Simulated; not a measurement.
input.yaml for VO$_{2}$

```yaml
crystal:
  lattice:
    - [2.512075, -1.533597, 0.0]
    - [2.512075, 1.533597, 0.0]
    - [-1.552908, 0.0, 4.803229]
  atoms:
    - { symbol: V, position: [0.0, 0.0, 0.0], spin: 0.9 }
    - { symbol: O, position: [0.738329, 0.738329, 0.20108] }
    - { symbol: O, position: [0.261671, 0.261671, 0.79892] }
basis:
  ecutwfc: 420
kpoints:
  mp_grid: { grid: [2, 2, 4] }
  band_path: { path: [[0, 0, 0], [0.5, 0, 0], [0.5, 0.5, 0.5]], npoints: 4 }
hamiltonian:
  xc: pbe
scf:
  occupations: { method: gaussian, width: 0.1 }
  lower_state_search: "off"
  max_iter: 40
output:
  forces: true
  stress: true
  eigenvalues: true
  populations: true
magnetization:
  spin_polarized: true
```

Command:

```bash
dft run input.yaml --threads 1 --pin off --max-ram 1331MiB --backend cpu --events-out ev --progress --plain --runs-dir out
```

From the log (HF is the Harris–Foulkes energy, dr2 the density residual in eV):

```text
Pseudopotential: V, paw, valence charge 13, recommended cutoff 420 eV (normal)
Pseudopotential: O, paw, valence charge 6, recommended cutoff 420 eV (normal)
Crystal: 3 atoms, lattice volume = 37.009 Å³
Basis set: ecut = 420 eV, 715 PW (Γ), exchange–correlation on 40×40×72 points (8 copies of the dense FFT grid, shifted against one another)
Bands: 17, of which v1, the nominal top of the filled ones, is band 13 counted from 1 (12 counted from 0)
Symmetry: 4 space group operations
Space group: C2/m (ITA 12), of the structure as read, at distance tolerance 3.3e-5 Å
k-points: 9 of 16
Initial density: superposition of atomic densities
Starting moments: Σ|m| = 0.9 μB on 1 of 3 sites
SCF iter   1: HF=-4048.792840 eV  Δρ=3.93e-2 (↑3.93e-2 ↓2.98e-2) dr2=2.12e0  dr2_m=8.53e-2  M=0.999 μB ∫|m|=1.170 μB
SCF iter   2: HF=-4048.676036 eV  Δρ=2.10e-2 (↑2.10e-2 ↓1.98e-2) dr2=1.00e0  dr2_m=4.61e-3  M=1.000 μB ∫|m|=1.212 μB
SCF iter   3: HF=-4048.486613 eV  Δρ=1.23e-2 (↑1.23e-2 ↓1.12e-2) dr2=2.69e-1  dr2_m=1.48e-3  M=1.000 μB ∫|m|=1.219 μB
SCF iter   4: HF=-4048.470509 eV  Δρ=7.27e-3 (↑7.27e-3 ↓4.54e-3) dr2=2.30e-2  dr2_m=1.50e-3  M=1.000 μB ∫|m|=1.200 μB
   ...
SCF iter  13: HF=-4048.493270 eV  Δρ=4.99e-5 (↑4.99e-5 ↓1.42e-5) dr2=4.28e-7  dr2_m=2.50e-7  M=1.000 μB ∫|m|=1.208 μB
SCF iter  14: F=-4048.493271 eV  HF=-4048.493271 eV  Δρ=1.08e-5 (↑1.08e-5 ↓6.94e-6) dr2=1.83e-8  dr2_m=1.93e-8  M=1.000 μB ∫|m|=1.208 μB
SCF iter  15: F=-4048.493271 eV  HF=-4048.493271 eV  Δρ=3.84e-6 (↑3.84e-6 ↓2.03e-6) dr2=4.58e-9  dr2_m=1.82e-9  M=1.000 μB ∫|m|=1.208 μB
SCF 1 converged in 15 iterations: F = -4048.493271 eV  dr2 = 4.58e-9
SCF converged after 15 iterations
Magnetization: 1.0000 μB (13.0000 up, 12.0000 down)
Absolute magnetization: 1.2077 μB (∫|ρ↑−ρ↓|, with the PAW one-centre terms)
Per-site moments (μB) at R_I (Å): [(0.8280, 0.7804), (-0.0479, 0.7804), (-0.0479, 0.7804)]
Free energy (F): -4048.493271 eV
E sigma→0 (E₀):  -4048.486472 eV
Entropy (-TS):   -0.013597 eV (-4.532 meV/atom)
Fermi energy:    6.975068 eV
--- Forces (eV/Å), atoms counted from 1 ---
  atom   1  V      0.00000000     0.00000000     0.00000000
  atom   2  O     -0.30481102     0.00000000    -0.45935251
  atom   3  O      0.30481102     0.00000000     0.45935251
--- Stress (GPa, compression-positive) ---
       -5.884405       0.000000      -2.459459
        0.000000     -11.712605       0.000000
       -2.459384       0.000000      -2.743014
  P = ⅓ Tr σ = -6.7800 GPa (-67.800 kbar)
```

The inputs are trials, many of them unsound on purpose. Their numbers show the effect of the settings and aren't properties of the material.

Of two timed runs behind this (PBE single point; inputs of 3 atoms), the shorter took 6.3 s of wall time and the longer 16 s, on one thread (processor not recorded). The program was a development build.
